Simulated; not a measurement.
# GaAs (P6_3mc): a series of runs

One crystal, GaAs, is run at these levels: r2SCAN; tasks: single point, equation of state.

Program: an electronic-structure code. These are calculated values, not measurements. Logs are shortened: lines on timing, memory, paths and dates and some standing lists are left out, and cuts for length are marked.

### Step 1. The crystal as given

Symmetry: P6_3mc, No. 186, hexagonal system. The conventional cell has a = 3.994 Å, b = 3.994 Å, c = 6.586 Å, α = 90.00°, β = 90.00°, γ = 120.00°. Around As (site symmetry 3m) lie 4 Ga at 2.45 to 2.46 Å. Ga (site symmetry 3m) is surrounded by 4 As at 2.45 to 2.46 Å.

Measurements of this composition are mostly on another form, of space group No. 216.

### Step 2. Single point, r2SCAN, 21.38 Å³/atom (volume scaled by 0.94)

Input file input.yaml:

```yaml
crystal:
  lattice:
    - [3.9120657221, 0.0, 0.0]
    - [-1.956032861, 3.3879482966, 0.0]
    - [0.0, 0.0, 6.451661073]
  atoms:
    - { symbol: As, position: [0.6666666667, 0.3333333333, 0.8740159] }
    - { symbol: As, position: [0.3333333333, 0.6666666667, 0.3740159] }
    - { symbol: Ga, position: [0.6666666667, 0.3333333333, 0.4999841] }
    - { symbol: Ga, position: [0.3333333333, 0.6666666667, 0.9999841] }
hamiltonian:
  xc: r2scan
  pseudopotentials: { kind: paw }
kpoints:
  mp_grid: { grid: [8, 8, 4] }
scf:
  occupations: { method: fermi_dirac, width: 0.05 }
output:
  forces: true
  stress: true
  eigenvalues: true
  write_density: true
  write_potential: true
  elf: true
  volumetric_format: npy
```

Potentials or basis: built-in PAW.

Run with:

```
> dft run input.yaml --threads 2 --pin off --max-ram 5632MiB --backend cpu --events-out ev --progress --plain --runs-dir out
```

The program printed:

```text
Warning: RAYON_NUM_THREADS=2 ignored (pool sized by the plan → 2); use --threads N
Engine: dft, aarch64-unknown-linux-gnu
Pseudopotentials: kind: paw
Pseudopotential: As, paw, valence charge 15, recommended cutoff 500 eV (meta_gga), As.paw
Pseudopotential: Ga, paw, valence charge 13, recommended cutoff 500 eV (meta_gga), Ga.paw
Functional definition: r2SCAN
  parameter k0 = 0.174
  parameter k1 = 0.065
  parameter a1 = 4.9479
  exchange = r2scan_x(k0 = k0, k1 = k1, a1 = a1)
  correlation = r2scan_c
Crystal: 4 atoms, lattice volume = 85.510 Å³
Basis set: ecut = 500 eV, 2177 PW (Γ), exchange–correlation on 120×120×192 points (64 copies of the dense FFT grid, shifted against one another)
Bands: 34, of which v1, the nominal top of the filled ones, is band 28 counted from 1 (27 counted from 0)
Symmetry: 12 space group operations
Space group: P63mc (ITA 186), of the structure as read, at distance tolerance 4.4e-5 Å
k-points: 30 of 256 (time reversal used)
Non-local potential: As, projectors of the file, l = 0: 2, l = 1: 2, l = 2: 3, l = 3: 1
Non-local potential: Ga, projectors of the file, l = 0: 2, l = 1: 2, l = 2: 3, l = 3: 1
PAW form: soft (Blöchl's): semilocal exchange-correlation on the pseudo side does not see the compensation charge
PAW frozen core: As, regenerated for the run's functional (the file was generated under x = pbe(κ = 0.804, μ = 0.2195149727645171), c = pbe(β = 0.06672455060314922))
PAW frozen core: Ga, regenerated for the run's functional (the file was generated under x = pbe(κ = 0.804, μ = 0.2195149727645171), c = pbe(β = 0.06672455060314922))
PAW one-centre angular grid: As, 590 points (default); XC on 160 Gauss nodes
PAW one-centre angular grid: Ga, 590 points (default); XC on 160 Gauss nodes
Initial density: superposition of atomic densities (neutral atoms: chi_scale 0, normalization atom), corrected by the library's trained network
Initial wavefunctions: pseudopotential atomic-orbital guess
Functional: x = r2scan, c = r2scan; τ floored in thin density (d = 2e-4 eV/Å³)
SCF iter   1: F=—  HF=-17311.357025 eV  |F-HF|=—  |Δ(HF+E_count)|=         —  Δρ=8.33e-3  dr2=2.29e-2  dr2_τ=1.12e-2  ethr=1.77e-3  ⟨swp⟩=5.9  Hψ=3966  notcnv=0
preconditioner: auto → Resta (q_TF=auto, 2.542 Å⁻¹)  ε∞=3.3  [insulator: Δε(μ)=1.195 eV  Ē_g=15.725 eV  σ=0.050 eV  W_gap=1.00  n_scr=22 (ndim 8)  ℏωp=24.1 eV  f_vac=0.070  D(μ)=0.00/eV (n_scr^D=0)  ε∞_Penn≈3.3]
SCF iter   2: F=—  HF=-17311.382538 eV  |F-HF|=—  |Δ(HF+E_count)|=   2.55e-2  Δρ=2.06e-3  dr2=2.09e-3  dr2_τ=8.13e-5  ethr=4.09e-5  ⟨swp⟩=2.0  Hψ=2245  notcnv=0  defer=35
SCF iter   3: F=—  HF=-17311.382146 eV  |F-HF|=—  |Δ(HF+E_count)|=   3.92e-4  Δρ=1.85e-3  dr2=1.21e-3  dr2_τ=6.55e-6  ethr=3.73e-6  ⟨swp⟩=2.0  Hψ=1446  notcnv=0  defer=35
SCF iter   4: F=—  HF=-17311.382378 eV  |F-HF|=—  |Δ(HF+E_count)|=   2.32e-4  Δρ=2.61e-4  dr2=4.17e-5  dr2_τ=1.27e-6  ethr=2.16e-6  ⟨swp⟩=3.0  Hψ=1887  notcnv=0  defer=35
SCF iter   5: F=—  HF=-17311.382354 eV  |F-HF|=—  |Δ(HF+E_count)|=   2.44e-5  Δρ=9.71e-5  dr2=4.59e-6  dr2_τ=1.89e-7  ethr=7.45e-8  ⟨swp⟩=2.0  Hψ=1825  notcnv=0  defer=35
SCF iter   6: F=—  HF=-17311.382360 eV  |F-HF|=—  |Δ(HF+E_count)|=   5.44e-6  Δρ=3.53e-5  dr2=1.12e-6  dr2_τ=1.33e-8  ethr=8.19e-9  ⟨swp⟩=2.0  Hψ=1525  notcnv=0  defer=35
SCF iter   7: F=—  HF=-17311.382361 eV  |F-HF|=—  |Δ(HF+E_count)|=   1.05e-6  Δρ=9.92e-6  dr2=1.30e-7  dr2_τ=5.72e-10  ethr=2.00e-9  ⟨swp⟩=2.0  Hψ=1225  notcnv=0  defer=35
SCF iter   8: F=-17311.382361 eV  HF=-17311.382361 eV  |F-HF|=2.11e-10  |Δ(HF+E_count)|=   1.07e-8  Δρ=8.01e-7  dr2=5.31e-10  dr2_τ=8.70e-12  ethr=1.79e-10  ⟨swp⟩=11.9  Hψ=6279  notcnv=0
SCF 1 converged in 8 iterations: F = -17311.382361 eV  dr2 = 5.31e-10
SCF converged after 8 iterations
Free energy (F): -17311.382361 eV
Harris-Foulkes:  -17311.382361 eV  (|F-HF|=2.11e-10)
Internal energy: -17311.382361 eV  (E = F + TS)
E sigma→0 (E₀):  -17311.382361 eV
Entropy (-TS):   -0.000000 eV (-0.000 meV/atom)
Fermi energy:    9.461286 eV
--- Per-component energies (eV) ---
  E_band       = -625.296857
  E_kinetic    = 440.604682
  E_local      = -7691.578718  (includes V_loc(G=0)·N_el)
  E_nonlocal   = -485.986457
  E_hartree    = 3898.472885
  E_xc         = -275.106512
  E_vxc        = -290.439846  (∫ρ·V_xc dr)
  E_paw        = -7703.343670  (= ΣΔE_a)
  E_vpaw       = -409.931550  (= ΣTr[D̂ρ^β])
  E_aug_tail   = -0.000090  (compensation charges beyond the density's cutoff)
  E_vtau       = 15.090635  (kinetic-family band-sum trace: ∫τ·v_τ [+ j·A + Jᵃ·Aᵃ] dr)
  E_ewald      = -5490.223525
  E_core_change = -4.220955  (= ΣΔE_core)
  E_smearing   = -0.000000  (= −TS)
  E_closure    = -0.000000  (closes the sum)
  Σ components = -17311.382361   (vs F -17311.382361, Δ=0.00e0)
--- Forces (eV/Å), atoms counted from 1 ---
  atom   1  As    -0.00000000    -0.00000000    -0.03517329
  atom   2  As     0.00000000     0.00000000    -0.03517329
  atom   3  Ga    -0.00000000    -0.00000000     0.03517105
  atom   4  Ga     0.00000000     0.00000000     0.03517105
  max |Σ_I F_I| component: 4.47e-6 eV/Å
--- Stress (GPa, compression-positive) ---
        5.168962       0.000000       0.000000
        0.000000       5.168962      -0.000000
        0.000000      -0.000000       5.136749
  P = ⅓ Tr σ = 5.1582 GPa (51.582 kbar)
--- Band table (eV; the first three rows and the last of 30) ---
  k-point 0: bands = ["-27.1442", "-27.1438", "-27.1408", "-27.1408", "-27.1402", "-27.1402", "-27.1272", "-27.1272", "-27.1262", "-27.1262", "-6.7370", "-6.6244", "-6.6203", "-6.6203", "-6.6032", "-6.6032", "-6.5279", "-6.5279", "-6.5125", "-6.5125", "-4.9289", "-2.9098", "1.5644", "7.4183", "7.4183", "8.6197", "8.8220", "8.8220", "10.0679", "10.3017", "12.6034", "12.6034", "13.0260", "14.7002"]
  k-point 1: bands = ["-27.1441", "-27.1438", "-27.1407", "-27.1407", "-27.1402", "-27.1402", "-27.1270", "-27.1270", "-27.1263", "-27.1263", "-6.7230", "-6.6444", "-6.6183", "-6.6183", "-6.6062", "-6.6062", "-6.5252", "-6.5252", "-6.5144", "-6.5144", "-4.7218", "-3.3643", "2.4138", "6.7289", "7.5814", "7.5814", "8.5559", "8.5559", "10.2763", "11.3847", "12.8566", "12.8566", "13.2874", "14.2703"]
  k-point 2: bands = ["-27.1440", "-27.1440", "-27.1405", "-27.1405", "-27.1405", "-27.1405", "-27.1267", "-27.1267", "-27.1267", "-27.1267", "-6.6865", "-6.6865", "-6.6127", "-6.6127", "-6.6127", "-6.6127", "-6.5194", "-6.5194", "-6.5194", "-6.5194", "-4.1445", "-4.1445", "4.3492", "4.3492", "8.0211", "8.0211", "8.0211", "8.0211", "10.8636", "10.8636", "13.4890", "13.4890", "13.4890", "13.4890"]
  k-point 29: bands = ["-27.1430", "-27.1430", "-27.1402", "-27.1402", "-27.1397", "-27.1397", "-27.1265", "-27.1265", "-27.1260", "-27.1260", "-6.7521", "-6.7521", "-6.5833", "-6.5833", "-6.5818", "-6.5818", "-6.5279", "-6.5279", "-6.5199", "-6.5199", "-2.2664", "-2.2664", "1.6371", "1.6371", "4.7109", "4.7109", "6.8103", "6.8103", "11.2976", "11.2976", "13.9864", "13.9864", "14.8888", "14.8888"]
```

Run time: 11 s. Hardware: 2 threads of Arm Neoverse V2, shared host; peak memory 0.52 GiB.

What came out:

```
Free energy            : -17311.3824 eV
Pressure               : 5.2 GPa
Largest force          : 0.035 eV/Å
Band gap on the k mesh : 1.25 eV, direct
```

Caveat: the PAW data sets come from PBE, with cores solved anew for the run's functional, which leaves a small shift of forces and pressure.

### Step 3. Single point, r2SCAN, 21.83 Å³/atom (volume scaled by 0.96)

Edit input.yaml of step 2 so:

```diff
@@ -2,5 +2,5 @@
   lattice:
-    - [3.9120657221, 0.0, 0.0]
-    - [-1.956032861, 3.3879482966, 0.0]
-    - [0.0, 0.0, 6.451661073]
+    - [3.9396163884, 0.0, 0.0]
+    - [-1.9698081942, 3.4118078735, 0.0]
+    - [0.0, 0.0, 6.4970968029]
   atoms:
```

Potentials or basis: built-in PAW.

Run with:

```
> dft run input.yaml --threads 2 --pin off --max-ram 5632MiB --backend cpu --events-out ev --progress --plain --runs-dir out
```

Run time: 11 s. Hardware: 2 threads of Arm Neoverse V2, shared host; peak memory 0.53 GiB.

The run converged. Its results:

- Free energy: -17311.4299 eV
- Pressure: 3.2 GPa
- Largest force: 0.026 eV/Å
- Band gap on the k mesh: 1.19 eV, direct

Caveat: the PAW data sets come from PBE, with cores solved anew for the run's functional, which leaves a small shift of forces and pressure.

### Step 4. Single point, r2SCAN, 22.29 Å³/atom (volume scaled by 0.98)

Edit input.yaml of step 3 so:

```diff
@@ -2,5 +2,5 @@
   lattice:
-    - [3.9396163884, 0.0, 0.0]
-    - [-1.9698081942, 3.4118078735, 0.0]
-    - [0.0, 0.0, 6.4970968029]
+    - [3.9667870152, 0.0, 0.0]
+    - [-1.9833935076, 3.4353383265, 0.0]
+    - [0.0, 0.0, 6.541905783]
   atoms:
@@ -21,5 +21 @@
   eigenvalues: true
-  write_density: true
-  write_potential: true
-  elf: true
-  volumetric_format: npy
```

Run with:

```
> dft run input.yaml --threads 2 --pin off --max-ram 5632MiB --backend cpu --events-out ev --progress --plain --runs-dir out
```

Wall time 9.6 s (2 threads of Arm Neoverse V2, shared host); peak memory 0.52 GiB.

The run converged. Its results:

```
Free energy            : -17311.4569 eV
Pressure               : 1.5 GPa
Largest force          : 0.018 eV/Å
Band gap on the k mesh : 1.13 eV, direct
```

Caveat: the PAW data sets come from PBE, with cores solved anew for the run's functional, which leaves a small shift of forces and pressure.

### Step 5. Single point, r2SCAN, 22.74 Å³/atom

Edit input.yaml of step 4 so:

```diff
@@ -2,5 +2,5 @@
   lattice:
-    - [3.9667870152, 0.0, 0.0]
-    - [-1.9833935076, 3.4353383265, 0.0]
-    - [0.0, 0.0, 6.541905783]
+    - [3.9935904432, 0.0, 0.0]
+    - [-1.9967952216, 3.4585507761, 0.0]
+    - [0.0, 0.0, 6.58610919]
   atoms:
@@ -21 +21,5 @@
   eigenvalues: true
+  write_density: true
+  write_potential: true
+  elf: true
+  volumetric_format: npy
```

Run with:

```
> dft run input.yaml --threads 2 --pin off --max-ram 5632MiB --backend cpu --events-out ev --progress --plain --runs-dir out
```

Run time: 13 s. Hardware: 2 threads of Arm Neoverse V2, shared host; peak memory 0.53 GiB.

The run converged. Its results:

```
Free energy            : -17311.4655 eV
Pressure               : 0.0 GPa
Largest force          : 0.011 eV/Å
Band gap on the k mesh : 0.97 eV, direct
```

Caveat: the PAW data sets come from PBE, with cores solved anew for the run's functional, which leaves a small shift of forces and pressure.

### Step 6. Single point, r2SCAN, 23.20 Å³/atom (volume scaled by 1.02)

Edit input.yaml of step 5 so:

```diff
@@ -2,5 +2,5 @@
   lattice:
-    - [3.9935904432, 0.0, 0.0]
-    - [-1.9967952216, 3.4585507761, 0.0]
-    - [0.0, 0.0, 6.58610919]
+    - [4.0200388328, 0.0, 0.0]
+    - [-2.0100194164, 3.4814557534, 0.0]
+    - [0.0, 0.0, 6.6297270783]
   atoms:
```

Potentials or basis: built-in PAW.

Run with:

```
> dft run input.yaml --threads 2 --pin off --max-ram 5632MiB --backend cpu --events-out ev --progress --plain --runs-dir out
```

Run time: 13 s. Hardware: 2 threads of Arm Neoverse V2, shared host; peak memory 0.54 GiB.

The run converged. Its results:

- Free energy: -17311.4578 eV
- Pressure: -1.4 GPa
- Largest force: 0.004 eV/Å
- Band gap on the k mesh: 0.81 eV, direct

Caveat: the PAW data sets come from PBE, with cores solved anew for the run's functional, which leaves a small shift of forces and pressure.

### Step 7. Single point, r2SCAN, 23.65 Å³/atom (volume scaled by 1.04)

Edit input.yaml of step 6 so:

```diff
@@ -2,5 +2,5 @@
   lattice:
-    - [4.0200388328, 0.0, 0.0]
-    - [-2.0100194164, 3.4814557534, 0.0]
-    - [0.0, 0.0, 6.6297270783]
+    - [4.0461437125, 0.0, 0.0]
+    - [-2.0230718563, 3.5040632424, 0.0]
+    - [0.0, 0.0, 6.6727784604]
   atoms:
```

Run with:

```
> dft run input.yaml --threads 2 --pin off --max-ram 5632MiB --backend cpu --events-out ev --progress --plain --runs-dir out
```

It took 13 s on 2 threads of Arm Neoverse V2, shared host; peak memory 0.53 GiB.

Results (log left out):

```yaml
Free_energy: -17311.4353 eV
Pressure: -2.6 GPa
Band_gap_on_the_k_mesh: 0.66 eV, direct
```

Caveat: the PAW data sets come from PBE, with cores solved anew for the run's functional, which leaves a small shift of forces and pressure.

### Step 8. Single point, r2SCAN, 24.11 Å³/atom (volume scaled by 1.06)

Edit input.yaml of step 7 so:

```diff
@@ -2,5 +2,5 @@
   lattice:
-    - [4.0461437125, 0.0, 0.0]
-    - [-2.0230718563, 3.5040632424, 0.0]
-    - [0.0, 0.0, 6.6727784604]
+    - [4.0719160234, 0.0, 0.0]
+    - [-2.0359580117, 3.5263827183, 0.0]
+    - [0.0, 0.0, 6.71528138]
   atoms:
@@ -21,5 +21 @@
   eigenvalues: true
-  write_density: true
-  write_potential: true
-  elf: true
-  volumetric_format: npy
```

Run with:

```
> dft run input.yaml --threads 2 --pin off --max-ram 5632MiB --backend cpu --events-out ev --progress --plain --runs-dir out
```

Run time: 11 s. Hardware: 2 threads of Arm Neoverse V2, shared host; peak memory 0.53 GiB.

It converged, with:

| Item | Value |
| --- | --- |
| Free energy | -17311.3997 eV |
| Pressure | -3.7 GPa |
| Largest force | 0.008 eV/Å |
| Band gap on the k mesh | 0.51 eV, direct |

Caveat: the PAW data sets come from PBE, with cores solved anew for the run's functional, which leaves a small shift of forces and pressure.

### Step 9. Equation of state, r2SCAN

Potentials or basis: built-in PAW.

This step only gathers the single runs of the series.

Results:

* Equilibrium volume: 22.75 Å³/atom
* Bulk modulus at fixed shape and positions: 72 GPa
* Pressure derivative of the bulk modulus: 4.6

Energy against volume, from the lowest point:
| volume (Å³/atom) | energy (meV/atom) |
| --- | --- |
| 21.377 | 20.80 |
| 21.832 | 8.91 |
| 22.287 | 2.16 |
| 22.742 | 0.00 |
| 23.197 | 1.94 |
| 23.652 | 7.56 |
| 24.106 | 16.46 |

Caveat: the cell was scaled at fixed shape and fractional positions, which overstates the stiffness of a crystal with free parameters, most of all of layers and chains; the PAW data sets were made with another functional, which shifts forces and pressure a little.
